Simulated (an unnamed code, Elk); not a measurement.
## RaF₂: Kohn–Sham core eigenvalues

```yaml
crystal:
  lattice:
    - [0.00000, 3.18400, 3.18400]
    - [3.18400, 0.00000, 3.18400]
    - [3.18400, 3.18400, 0.00000]
  atoms:
    - { symbol: Ra, position: [0.00000, 0.00000, 0.00000] }
    - { symbol: F, position: [0.25000, 0.25000, 0.25000] }
    - { symbol: F, position: [0.75000, 0.75000, 0.75000] }
```

Atoms are numbered in the order listed.

Conventional cell: a = 6.368 Å, b = 6.368 Å, c = 6.368 Å, α = 90.00°, β = 90.00°, γ = 90.00°. Ra (atom 1) has 8 F at 2.76 Å as nearest neighbours. Around F (atom 2) lie 4 Ra at 2.76 Å.

The cell is COD entry 1010655, as deposited and not checked against the literature; nothing was relaxed. It is an old determination, and later ones may differ.

These are results of DFT, PBE, all-electron APW+lo, Dirac cores, scalar-relativistic bands (Elk 11.2.3 with local patches), not measurements.

The runs use a Γ-centred 8×8×8 k mesh, Fermi–Dirac smearing of 0.0136 eV, R·Kmax = 8 on the mean sphere radius, lmax = 10, no spin polarisation; local orbitals for empty d or f shells were added to the species files; the unnamed code's LAPW agrees with Elk's plain run of this crystal within 0.15 eV in the gap (where the two part, Elk's levels and gaps are left out).

Levels are Kohn–Sham eigenvalues in eV below the valence-band top. Cores are solved by the Dirac equation on point nuclei, without Breit or QED terms; the bands are scalar-relativistic. These are initial-state values: measured binding energies are usually larger (except deep s levels of the heaviest atoms), while splittings and shifts carry over better.

F2 (sphere radius 1.92 bohr, 8.90 e inside): 1s 650.81

Problem. List the core levels of Ra1.

Solution. 1s 104014.4, 2s 19087.0, 2p1/2 18373.3, 2p3/2 15296.6, 3s 4726.0, 3p1/2 4403.1, 3p3/2 3702.7, 3d3/2 3184.9, 3d5/2 3039.7, 4s 1151.69, 4p1/2 1008.44, 4p3/2 830.13, 4d3/2 600.09, 4d5/2 566.98, 4f5/2 265.89, 4f7/2 257.66, 5s 231.34, 5p1/2 178.14, 5p3/2 139.03.

Wall-clock times with 3 atoms in the input: unnamed code, 30 s on one thread (processor not recorded). Each time covers all that its run computed. Some hosts were shared, so the times are rough. The unnamed code was a development build.
